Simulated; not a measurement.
Crystal: HfOs.

```
Os Hf
1.0
     3.23900    0.00000    0.00000
     0.00000    3.23900    0.00000
     0.00000    0.00000    3.23900
Os Hf
1 1
Direct
  0.50000 0.50000 0.50000
  0.00000 0.00000 0.00000
```

| Property | Result |
| --- | --- |
| Program | unnamed code |
| Task | relaxation of cell and atoms |
| Functional | PBE |
| Potentials or basis | all-electron LAPW, scalar-relativistic |
| Basis error allowed | 0.001 eV/atom |
| k mesh | 8 × 8 × 8 |
| Occupations | fermi-dirac, width 0.05 eV |
| Spin | no spin polarisation |
| Hubbard terms | Hf d U = 5 eV, Os d U = 5 eV |

At the start: volume 16.99 Å³/atom.

**Question.** How do energy, volume and symmetry change on relaxing?

**Answer.** Over 5 steps the energy falls by 47.6 meV/atom and the volume is 18.12 Å³/atom (+6.6 %); space group Pm-3m (No. 221, to 0.05 Å).

The path:
| step | energy change (eV) | largest force (eV/Å) | volume (Å³) |
| --- | --- | --- | --- |
| 1 | 0.0000 | 0.0000 | 33.98 |
| 2 | -0.0941 | 0.0000 | 36.51 |
| 3 | -0.0953 | 0.0000 | 36.26 |
| 4 | -0.0953 | 0.0000 | 36.24 |
| 5 | -0.0953 | 0.0000 | 36.24 |

Final structure:
```xyz
2
Lattice="3.3092 0.0000 0.0000 0.0000 3.3092 0.0000 0.0000 0.0000 3.3092" Properties=species:S:1:pos:R:3 pbc="T T T"
Os    1.6546    1.6546    1.6546
Hf    0.0000    0.0000    0.0000
```

Caveat: U is the effective U less J, on atomic orbitals that reach past the spheres; the U is typed as a test and isn't derived for this compound.

Run time: the PBE+U cell relaxation behind this (2 atoms in its input) took 3 min of wall time on one thread of Arm Neoverse N1, with a peak memory of 0.43 GiB. The command was `dft run input.yaml --threads 1 --pin off --max-ram 3072MiB --backend cpu --events-out ev --progress --plain --runs-dir out`. The host was shared, and the program was a development build.
